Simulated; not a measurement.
# Does relaxation matter for the field gradients of WO3 with arsenic replacing W?

Start: a cell of WO3 (space group Pbcn) built from a Materials Project structure (computed, not necessarily an observed phase), with all atoms left at the host's positions.

```xyz
32
Lattice="7.3661 0.0000 0.0000 0.0000 7.7473 0.0000 0.0000 0.0000 7.5758" Properties=species:S:1:pos:R:3 pbc="T T T"
As    5.5387    6.0401    0.1975
W     5.5105    2.1664    0.1975
W     1.8275    1.7072    7.3783
W     1.8275    6.0401    3.5904
W     5.5387    1.7072    3.9853
W     5.5105    5.5808    3.9853
W     1.8556    5.5808    7.3783
W     1.8556    2.1664    3.5904
O     5.2420    5.7530    5.7541
O     3.6797    5.5770    0.2830
O     2.1241    1.9943    1.8217
O     5.8072    5.8679    1.9662
O     5.2863    0.0441    0.0855
O     7.3628    6.0439    7.2928
O     0.0034    1.7034    0.2830
O     5.8072    1.8793    5.7541
O     0.0034    6.0439    4.0709
O     3.6797    2.1703    4.0709
O     1.6032    3.8295    7.4903
O     7.3628    1.7034    3.5049
O     3.6864    2.1703    7.2928
O     1.6032    3.9177    3.7024
O     5.2420    1.9943    1.9662
O     2.0799    0.0441    3.7024
O     3.6864    5.5770    3.5049
O     5.2863    7.7032    3.8734
O     1.5590    1.8793    5.6096
O     2.0799    7.7032    7.4903
O     5.7629    3.9177    0.0855
O     2.1241    5.7530    5.6096
O     5.7629    3.8295    3.8734
O     1.5590    5.8679    1.8217
```

Atom numbers follow the list; atoms alike are taken as one site, whose name carries the number of the first.

Computed with an electronic-structure code: DFT, PBE, plane waves and PAW, scalar-relativistic, 420 eV cutoff, Γ-centred 3×3×3 k-points, Fermi–Dirac smearing 0.01 eV, cell charge -1.

The largest force at the start is 1.6 eV/Å. Relaxing the ions at fixed cell moves them by 0.237 Å at most (atom 32, O) and 0.126 Å rms.

```csv
site,atom,moved (Å),first shell before,first shell after,V_zz before (10²¹ V/m²),η before
As,1,0.064,5 O at 1.77–2.06 Å; also 1 O at 2.14 Å,5 O at 1.74–2.02 Å; also 1 O at 2.20 Å,-4.78,0.59
W2,2,0.118,6 O at 1.77–2.14 Å,6 O at 1.79–2.07 Å,13.09,0.74
W3,3,0.042,6 O at 1.77–2.14 Å,6 O at 1.78–2.13 Å,-12.09,0.92
W4,4,0.088,6 O at 1.77–2.14 Å,6 O at 1.77–2.19 Å,15.28,0.63
W5,5,0.047,6 O at 1.77–2.14 Å,6 O at 1.77–2.14 Å,10.81,0.44
W7,7,0.075,6 O at 1.77–2.14 Å,6 O at 1.79–2.13 Å,9.93,0.68
O9,9,0.123,"1 W at 1.80 Å, 1 As at 2.06 Å, angle 163°","1 W at 1.85 Å, 1 As at 2.02 Å, angle 171°",7.54,0.22
O12,12,0.119,"1 As at 1.80 Å, 1 W at 2.06 Å, angle 163°","1 As at 1.80 Å, 1 W at 1.99 Å, angle 168°",16.48,0.01
O13,13,0.066,"1 As at 1.77 Å, 1 W at 2.14 Å, angle 164°","1 As at 1.74 Å, 1 W at 2.06 Å, angle 167°",17.25,0.03
O16,16,0.037,"2 W at 1.80–2.06 Å, angle 163°","2 W at 1.80–2.07 Å, angle 163°",3.28,0.81
O22,22,0.166,"2 W at 1.77–2.14 Å, angle 164°","2 W at 1.77–2.19 Å, angle 161°",2.50,0.25
O28,28,0.181,"2 W at 1.77–2.14 Å, angle 164°","2 W at 1.78–2.13 Å, angle 170°",2.35,0.13
O29,29,0.125,"1 W at 1.77 Å, 1 As at 2.14 Å, angle 164°","1 W at 1.79 Å, 1 As at 2.20 Å, angle 169°",5.36,0.08
O32,32,0.237,"2 W at 1.80–2.06 Å, angle 163°","2 W at 1.81–2.04 Å, angle 165°",3.28,0.31
```

Question: What are V_zz and η after the relaxation?

Answer: 

```tsv
site	atom	V_zz after	η after	change of V_zz
As	1	3.79	0.21	–
W2	2	-7.84	0.85	–
W3	3	-21.1	0.55	-9.05
W4	4	22.6	0.80	+7.29
W5	5	11.01	0.77	+0.20
W7	7	-6.43	0.91	–
O9	9	9.42	0.15	+1.88
O12	12	14.90	0.01	-1.58
O13	13	15.58	0.01	-1.67
O16	16	-3.00	0.98	–
O22	22	2.46	0.17	-0.04
O28	28	2.60	0.45	+0.25
O29	29	4.75	0.22	-0.61
O32	32	3.76	0.09	+0.48
```

The largest change of V_zz along a kept axis is on W3, from -12.09 to -21.1. In per cent, |V_zz| changes by +2 to +75 on W, -11 to +25 on O (all sites that start above 0.5, bar those whose gradient vanishes or changes sign or whose main axis turns by over 40°). Where |V_zz| stays above 0.1 and the axes keep their order, η moves most on W3, from 0.92 to 0.55. On W5, O22 V_xx and V_yy change places (or their axes turn by over 50°), so the two values of η hide a larger change. On W2, W7, As, O16 the largest principal value lies along another axis in the second run, so the two V_zz can't be compared directly. The table leaves out 18 of the 32 sites, with |V_zz| up to 14.02; their tensors move by 4.28 at most along any direction. The statements above cover all sites. The host's own positions weren't relaxed first, so part of the change far from the defect can be the host's relaxation.

The defect repeats with the cell of 32 atoms, so it feels its images: sites between two images don't show the values beside a lone defect, and zeros or small values of η there can come from the images' arrangement. O and W carry a gradient in the pure host already, so the values there aren't the defect's effect alone. A uniform background compensates the cell's charge. Without spin–orbit coupling the gradients at and beside W can be off by some per cent, at some sites by more.
Before: The neighbours have not yet relaxed around the defect (largest force 1.6 eV/Å), so a real crystal will differ.

Timing: of two timed runs behind this (inputs of 32 atoms), the shorter took 4.5 min of wall time and the longer 22 min, on one thread of Arm Neoverse V1. Launch command: `dft run input.yaml --threads 1 --pin off --max-ram 3072MiB --backend cpu --events-out ev --progress --plain --runs-dir out`. The machines were shared, so the times are rough. The program was a development build.
